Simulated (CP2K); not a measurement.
# TiOs (Pm-3m) in CP2K: band structure with r2SCAN

Aim: the band structure of TiOs with r2SCAN.

Everything below comes from runs of CP2K 2026.2. Logs are shortened: lines on timing, memory, paths and dates and some standing lists are left out, and cuts for length are marked.

## (1) The structure

It takes space group Pm-3m (No. 221, cubic). Conventional cell: a = 3.080 Å, b = 3.080 Å, c = 3.080 Å, α = 90.00°, β = 90.00°, γ = 90.00°. Os (site symmetry m-3m) is surrounded by 8 Ti at 2.67 Å. Ti (site symmetry m-3m) has 8 Os at 2.67 Å as nearest neighbours.

## (2) Band structure, r2SCAN

Contents of tios_bands.inp:

```
&GLOBAL
  PROJECT tios_bands
  RUN_TYPE ENERGY_FORCE
  PRINT_LEVEL LOW
&END GLOBAL
&FORCE_EVAL
  METHOD QS
  STRESS_TENSOR ANALYTICAL
  &DFT
    BASIS_SET_FILE_NAME BASIS_MOLOPT_UZH
    POTENTIAL_FILE_NAME POTENTIAL_UZH
    &MGRID
      CUTOFF 675
      REL_CUTOFF 60
      NGRIDS 4
    &END MGRID
    &QS
      METHOD GPW
      EPS_DEFAULT 1.0E-9
    &END QS
    &KPOINTS
      SCHEME MONKHORST-PACK 9 9 9
      GAMMA_CENTERED T
      SYMMETRY T
      SYMMETRY_BACKEND SPGLIB
    &END KPOINTS
    &SCF
      SCF_GUESS ATOMIC
      EPS_SCF 1.0E-6
      MAX_SCF 100
      ADDED_MOS 16
      CHOLESKY OFF
      EPS_EIGVAL 1.0E-7
      &DIAGONALIZATION ON
        ALGORITHM STANDARD
      &END DIAGONALIZATION
      &MIXING ON
        METHOD BROYDEN_MIXING
        ALPHA 0.4
        BETA 1.5
        NBUFFER 8
      &END MIXING
      &SMEAR ON
        METHOD FERMI_DIRAC
        ELECTRONIC_TEMPERATURE [K] 116.045
      &END SMEAR
    &END SCF
    &XC
      &XC_FUNCTIONAL
        &MGGA_X_R2SCAN
        &END MGGA_X_R2SCAN
        &MGGA_C_R2SCAN
        &END MGGA_C_R2SCAN
      &END XC_FUNCTIONAL
    &END XC
    &PRINT
      &KPOINTS ON
      &END KPOINTS
      &MULLIKEN ON
      &END MULLIKEN
      &MO ON
        ENERGIES T
        OCCUPATION_NUMBERS T
        &EACH
          QS_SCF 0
        &END EACH
        ADD_LAST NUMERIC
      &END MO
      &BAND_STRUCTURE
        FILE_NAME bands.bs
        ADDED_MOS 6
        &KPOINT_SET
          UNITS B_VECTOR
          NPOINTS 8
          SPECIAL_POINT GAMMA 0.00000000 0.00000000 0.00000000
          SPECIAL_POINT X 0.00000000 0.50000000 0.00000000
          SPECIAL_POINT M 0.50000000 0.50000000 0.00000000
          SPECIAL_POINT GAMMA 0.00000000 0.00000000 0.00000000
          SPECIAL_POINT R 0.50000000 0.50000000 0.50000000
          SPECIAL_POINT X 0.00000000 0.50000000 0.00000000
        &END KPOINT_SET
        &KPOINT_SET
          UNITS B_VECTOR
          NPOINTS 8
          SPECIAL_POINT M 0.50000000 0.50000000 0.00000000
          SPECIAL_POINT R 0.50000000 0.50000000 0.50000000
        &END KPOINT_SET
      &END BAND_STRUCTURE
    &END PRINT
  &END DFT
  &SUBSYS
    &CELL
      ABC 3.0800000000 3.0800000000 3.0800000000
      ALPHA_BETA_GAMMA 90.0000000000 90.0000000000 90.0000000000
      PERIODIC XYZ
    &END CELL
    &COORD
      Os  0.0000000000 0.0000000000 0.0000000000
      Ti  1.5400000000 1.5400000000 1.5400000000
    &END COORD
    &KIND Os
      BASIS_SET TZVP-MOLOPT-SCAN-GTH-q16
      POTENTIAL GTH-SCAN-q16
    &END KIND
    &KIND Ti
      BASIS_SET TZVP-MOLOPT-SCAN-GTH-q12
      POTENTIAL GTH-SCAN-q12
    &END KIND
    &PRINT
      &ATOMIC_COORDINATES ON
      &END ATOMIC_COORDINATES
      &CELL ON
      &END CELL
    &END PRINT
  &END SUBSYS
  &PRINT
    &FORCES ON
    &END FORCES
    &STRESS_TENSOR ON
    &END STRESS_TENSOR
  &END PRINT
&END FORCE_EVAL
```

Potentials or basis: POTENTIAL_UZH Os GTH-SCAN-q16, Ti GTH-SCAN-q12; TZVP-MOLOPT-SCAN-GTH basis.

Started as:

```
$ OMP_NUM_THREADS=1 cp2k.psmp -i tios_bands.inp -o tios_bands.out
```

tios_bands.out:

```text

 CP2K| version string:                                       CP2K version 2026.2
 CP2K| Input file name                                            tios_bands.inp

 GLOBAL| Force Environment number                                              1
 GLOBAL| Basis set file name                                    BASIS_MOLOPT_UZH
 GLOBAL| Potential file name                                       POTENTIAL_UZH
 GLOBAL| MM Potential file name                                     MM_POTENTIAL
 GLOBAL| Coordinate file name                                      __STD_INPUT__
 GLOBAL| Method name                                                        CP2K
 GLOBAL| Project name                                                 tios_bands
 GLOBAL| Run type                                                   ENERGY_FORCE
 GLOBAL| FFT library                                                       FFTW3
 GLOBAL| Diagonalization library                                       ScaLAPACK
 GLOBAL| Cholesky decomposition library                                ScaLAPACK
 GLOBAL| DGEMM library                                                      BLAS
 GLOBAL| Direct generalized diagonalization requested                          F
 GLOBAL| Matrix multiplication library                                 ScaLAPACK
 GLOBAL| Global print level                                                  LOW
 GLOBAL| Total number of message passing processes                             1
 GLOBAL| Number of threads for this process                                    1
 GLOBAL| CPU model name                          Intel(R) Xeon(R) Platinum 8488C

 CELL| Volume [angstrom^3]:                                            29.218112
 CELL| Vector a [angstrom]:       3.080     0.000     0.000   |a| =     3.080000
 CELL| Vector b [angstrom]:       0.000     3.080     0.000   |b| =     3.080000
 CELL| Vector c [angstrom]:       0.000     0.000     3.080   |c| =     3.080000
 CELL| Angle (b,c), alpha [degree]:                                    90.000000
 CELL| Angle (a,c), beta  [degree]:                                    90.000000
 CELL| Angle (a,b), gamma [degree]:                                    90.000000
 CELL| Numerically orthorhombic:                                             YES
 CELL| Periodicity                                                           XYZ

 CELL_REF| Volume [angstrom^3]:                                        29.218112
 CELL_REF| Vector a [angstrom     3.080     0.000     0.000   |a| =     3.080000
 CELL_REF| Vector b [angstrom     0.000     3.080     0.000   |b| =     3.080000
 CELL_REF| Vector c [angstrom     0.000     0.000     3.080   |c| =     3.080000
 CELL_REF| Angle (b,c), alpha [degree]:                                90.000000
 CELL_REF| Angle (a,c), beta  [degree]:                                90.000000
 CELL_REF| Angle (a,b), gamma [degree]:                                90.000000
 CELL_REF| Numerically orthorhombic:                                         YES
 CELL_REF| Periodicity                                                       XYZ

[... 8 lines left out ...]
 TOTAL NUMBERS AND MAXIMUM NUMBERS

  Total number of            - Atomic kinds:                                   2
                             - Atoms:                                          2
                             - Shell sets:                                     2
                             - Shells:                                        22
                             - Primitive Cartesian functions:                 12
                             - Cartesian basis functions:                     82
                             - Spherical basis functions:                     70

  Maximum angular momentum of- Orbital basis functions:                        3
                             - Local part of the GTH pseudopotential:          2
                             - Non-local part of the GTH pseudopotential:      4

 MODULE QUICKSTEP: ATOMIC COORDINATES IN ANGSTROM

   Atom Kind Element         X             Y             Z       Z(eff)     Mass
      1    1 Os   76      0.000000      0.000000      0.000000  16.0000 190.2300
      2    2 Ti   22      1.540000      1.540000      1.540000  12.0000  47.8670

 SCF PARAMETERS         Density guess:                                    ATOMIC
                        --------------------------------------------------------
                        max_scf:                                             100
[... 7 lines left out ...]
                        --------------------------------------------------------
                        level_shift [a.u.]:                             0.000000
                        added MOs                                        16    0
                        --------------------------------------------------------
                        Mixing method:                            BROYDEN_MIXING
[... 20 lines left out ...]
 BRILLOUIN| List of Kpoints [2 Pi/Bohr]                                       35
 BRILLOUIN| Number           Weight            X              Y              Z
 BRILLOUIN|     1           0.01097       -0.44444       -0.44444       -0.44444
 BRILLOUIN|     2           0.03292       -0.44444       -0.44444       -0.33333
 BRILLOUIN|     3           0.03292       -0.44444       -0.44444       -0.22222
 BRILLOUIN|     4           0.03292       -0.44444       -0.44444       -0.11111
 BRILLOUIN|     5           0.01646       -0.44444       -0.44444        0.00000
 BRILLOUIN|     6           0.03292       -0.44444       -0.33333       -0.33333
[... 27 lines left out ...]
 BRILLOUIN|    34           0.00823       -0.11111        0.00000        0.00000
 BRILLOUIN|    35           0.00137        0.00000        0.00000        0.00000
 *******************************************************************************

 Extrapolation method: initial_guess

 Number of electrons:                                                         28
 Number of occupied orbitals:                                                 14
 Number of molecular orbitals:                                                30

 Number of orbital functions:                                                 70
 Number of independent orbital functions:                                     70

 SCF WAVEFUNCTION OPTIMIZATION

  Step     Update method      Time    Convergence         Total energy    Change
  ------------------------------------------------------------------------------
     1 NoMix/Diag. 0.40E+00    8.3     1.19141682      -150.3716782576 -1.50E+02
     2 Broy./Diag. 0.40E+00    8.3     0.32433856      -150.8387593692 -4.67E-01
     3 Broy./Diag. 0.40E+00    8.2     0.02729638      -150.1288247087  7.10E-01
     4 Broy./Diag. 0.40E+00    8.2     0.02447712      -149.5735627090  5.55E-01
     5 Broy./Diag. 0.40E+00   10.0     0.02903470      -149.2769903473  2.97E-01
     6 Broy./Diag. 0.40E+00    9.7     0.07949765      -149.2787644878 -1.77E-03
     7 Broy./Diag. 0.40E+00    8.4     0.01809523      -149.3458436651 -6.71E-02
     8 Broy./Diag. 0.40E+00    8.6     0.00139768      -149.3322805542  1.36E-02
     9 Broy./Diag. 0.40E+00   10.0     0.00369061      -149.3284446615  3.84E-03
    10 Broy./Diag. 0.40E+00    9.5     0.00078851      -149.3314989426 -3.05E-03
    11 Broy./Diag. 0.40E+00    8.6     0.00016055      -149.3310328754  4.66E-04
    12 Broy./Diag. 0.40E+00    8.3     0.00000390      -149.3311111107 -7.82E-05
    13 Broy./Diag. 0.40E+00    8.1     0.00001023      -149.3311136211 -2.51E-06
    14 Broy./Diag. 0.40E+00    8.3     0.00000492      -149.3310942491  1.94E-05
    15 Broy./Diag. 0.40E+00    8.3     0.00000096      -149.3310881725  6.08E-06

  *** SCF run converged in    15 steps ***

  Electronic density on regular grids:        -28.0000000005       -0.0000000005
  Core density on regular grids:               27.9999999839       -0.0000000161
  Total charge density on r-space grids:       -0.0000000166
  Total charge density g-space grids:          -0.0000000166

  Overlap energy of the core charge distribution:               0.00000000000298
  Self energy of the core charge distribution:               -243.89606645979481
  Core Hamiltonian energy:                                     57.45862555804453
  Hartree energy:                                              54.03716345663084
  Exchange-correlation energy:                                -16.93079468506903
  Electronic entropic energy:                                  -0.00001604223683
  Fermi energy:                                                 0.55497646992458

  Total energy:                                              -149.33108817254833
  Total energy (extrapolated to T->0):                       -149.33108015142992

 MO| EIGENVALUES AND OCCUPATION NUMBERS FOR K POINT 1
 MO|
 MO|  Index      Eigenvalue [a.u.]        Eigenvalue [eV]             Occupation
 MO|      1              -2.628881             -71.535494               2.000000
 MO|      2              -1.623494             -44.177530               2.000000
 MO|      3              -1.140236             -31.027407               2.000000
 MO|      4              -1.140186             -31.026043               2.000000
 MO|      5              -1.140186             -31.026043               2.000000
 MO|      6              -0.719049             -19.566309               2.000000
[... 501 lines left out ...]
 MO|     29               1.558498              42.408890               0.000000
 MO|     30               1.617361              44.010621               0.000000
 MO| Sum:                                                              29.552139
 MO| E(Fermi):            0.554976 a.u.         15.101678 eV
 MO| Band gap:            0.036969 a.u.          1.005975 eV

 [... the levels of further k-points ...]

 !-----------------------------------------------------------------------------!
                     Mulliken Population Analysis

 #  Atom  Element  Kind  Atomic population                           Net charge
       1     Os       1         16.303776                             -0.303776
       2     Ti       2         11.696224                              0.303776
 # Total charge                             28.000000                 -0.000000

 !-----------------------------------------------------------------------------!

 KPOINTS| Band Structure Calculation
 KPOINTS| Number of k-point sets                                               2
 KPOINTS| Number of added MOs/bands                                            6
 KPOINTS| Number of k-points in set    1                                      41
 KPOINTS| In units of b-vector [2pi/Bohr]
 KPOINTS| Special point     1       GAMMA     0.000000     0.000000     0.000000
 KPOINTS| Special point     2           X     0.000000     0.500000     0.000000
 KPOINTS| Special point     3           M     0.500000     0.500000     0.000000
 KPOINTS| Special point     4       GAMMA     0.000000     0.000000     0.000000
 KPOINTS| Special point     5           R     0.500000     0.500000     0.500000
 KPOINTS| Special point     6           X     0.000000     0.500000     0.000000
 KPOINTS| Number of k-points in set    2                                       9
 KPOINTS| In units of b-vector [2pi/Bohr]
 KPOINTS| Special point     1           M     0.500000     0.500000     0.000000
 KPOINTS| Special point     2           R     0.500000     0.500000     0.500000

 ENERGY| Total FORCE_EVAL ( QS ) energy [hartree]           -149.331089876658410

 FORCES| Atomic forces [hartree/bohr]
 FORCES|   Atom     x               y               z               |f|
 FORCES|      1  2.91679970E-08  2.91664327E-08  2.91807294E-08   5.05269019E-08
 FORCES|      2 -1.55554014E-08 -1.55538326E-08 -1.55681009E-08   2.69491742E-08
 FORCES| Sum     1.36125956E-08  1.36126001E-08  1.36126284E-08
 FORCES| Total atomic force                                       2.35777288E-08

 STRESS| Analytical stress tensor [bar]
 STRESS|                        x                   y                   z
 STRESS|      x        1.73655447028E+03   8.21414228142E-03   8.23327017822E-03
 STRESS|      y        8.21414228142E-03   1.73656003361E+03   8.22876649655E-03
 STRESS|      z        8.23327017822E-03   8.22876649655E-03   1.73634945017E+03
 STRESS| 1/3 Trace                                             1.73648798469E+03
 STRESS| Determinant                                           5.23618938342E+09

 STRESS| Eigenvectors and eigenvalues of the analytical stress tensor [bar]
 STRESS|                        1                   2                   3
 STRESS| Eigenvalues   1.73634882460E+03   1.73654859695E+03   1.73656653250E+03
 STRESS|      x          -0.038484321094      0.809045320007      0.586484976111
 STRESS|      y          -0.037407455297     -0.587674796571      0.808232030894
 STRESS|      z           0.998558781103      0.009165350469      0.052880592212
```

It took 2.9 min on 1 thread of Intel Xeon Platinum 8488C (Sapphire Rapids), shared host; peak memory 0.46 GiB.

What came out:

```
Free energy            : -4063.5056 eV
Pressure               : 0.2 GPa
Band gap on the k mesh : none (metal or under the smearing width)
Mulliken charges       : Os -0.30; Ti +0.30 e
```

Levels at the corners of the path, in eV from the Fermi level:
```tsv
point	band 12	band 13	band 14	band 15	band 16	band 17
Γ	-1.38	-1.38	-1.38	2.16	2.16	3.86
X	-1.76	-1.76	-0.78	-0.14	0.73	0.73
M	-3.32	0.99	0.99	1.31	1.50	2.42
Γ	-1.38	-1.38	-1.38	2.16	2.16	3.86
R	-1.56	-1.56	-1.56	1.62	1.62	3.32
X	-1.76	-1.76	-0.78	-0.14	0.73	0.73
M	-3.32	0.99	0.99	1.31	1.50	2.42
R	-1.56	-1.56	-1.56	1.62	1.62	3.32
```

Caveat: Mulliken charges move with the basis; spin-orbit coupling is left out, which moves the levels of the heavy elements; the basis of atomic orbitals isn't converged, which shifts pressures, moduli and gaps.

## (3) The reference run

An earlier run on the cell as given: functional PBEsol; potentials or basis POTENTIAL_UZH Os GTH-PBE-q16, Ti GTH-PBE-q12; TZVP-MOLOPT-PBE-GTH basis; density cutoff 6123 eV; k mesh 9 × 9 × 9; occupations fermi-dirac, width 0.05 eV; no spin polarisation.

* Pressure: -3.7 GPa
* Band gap on the k mesh: none (metal or under the smearing width)
* Mulliken charges: Os -0.37; Ti +0.37 e
* Hirshfeld charges: Os -0.06; Ti +0.06 e
